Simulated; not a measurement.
Runs of the program on MgSc. It takes space group Pm-3m (No. 221, cubic). Conventional cell: a = 3.596 Å, b = 3.596 Å, c = 3.596 Å, α = 90.00°, β = 90.00°, γ = 90.00°. Sc (site symmetry m-3m) is surrounded by 8 Mg at 3.11 Å. Mg (site symmetry m-3m) has 8 Sc at 3.11 Å as nearest neighbours. The cell comes from a database or a generator and needn't be the stable form of this composition.

```tsv
task	level	k mesh	cutoff (eV)	smearing	points for each segment of the path	mesh quality	gap on the mesh (eV)	pressure (GPa)
band structure	HSE03+D3(BJ)	4 × 4 × 4	420	gaussian 0.1 eV	4	coarse	none	-
band structure	PBEsol	4 × 4 × 4	420	fermi-dirac 0.05 eV	14	coarse	none	(b)
band structure	LDA	4 × 4 × 4	420	fermi-dirac 0.05 eV	14	coarse	none	-3.2
single point	PBEsol	7 × 7 × 7	420	gaussian 0.1 eV	-	not flagged	none	-1.5
band structure	r2SCAN	4 × 4 × 4	500	fermi-dirac 0.05 eV	14	coarse	none	0.4
single point	r2SCAN+D4	7 × 7 × 7	500	gaussian 0.05 eV	-	not flagged	none	(a)
```

Alike in all rows: potentials or basis built-in PAW; no spin polarisation; cell as given.

Task: Estimate the missing entries.

Result: (a) -0.6; (b) -1.1.

Caveats: some runs use coarse meshes; the PAW data sets come from PBE, with cores solved anew for the run's functional, which leaves a small shift of forces and pressure; pairwise dispersion overbinds metals, which lowers pressure and volume (some runs).

A k mesh can miss the band edges.

A gap of «none» marks a metal or a gap under the smearing width.

Not every run made on this cell is shown here.

Wall time of the runs with 2 atoms in the input: PBEsol band structure, 1.2 s on 2 threads; PBEsol single point, 1.3 s on one thread; LDA band structure, 1.5 s on 2 threads; r2SCAN+D4 single point, 2.1 s on one thread; r2SCAN band structure, 2.5 s on 2 threads; HSE03+D3(BJ) band structure, 2.2 min on 2 threads. They ran on various Arm Neoverse and Intel Xeon processors. Each time covers all that its run computed. The hosts were shared with other jobs. The program was a development build.
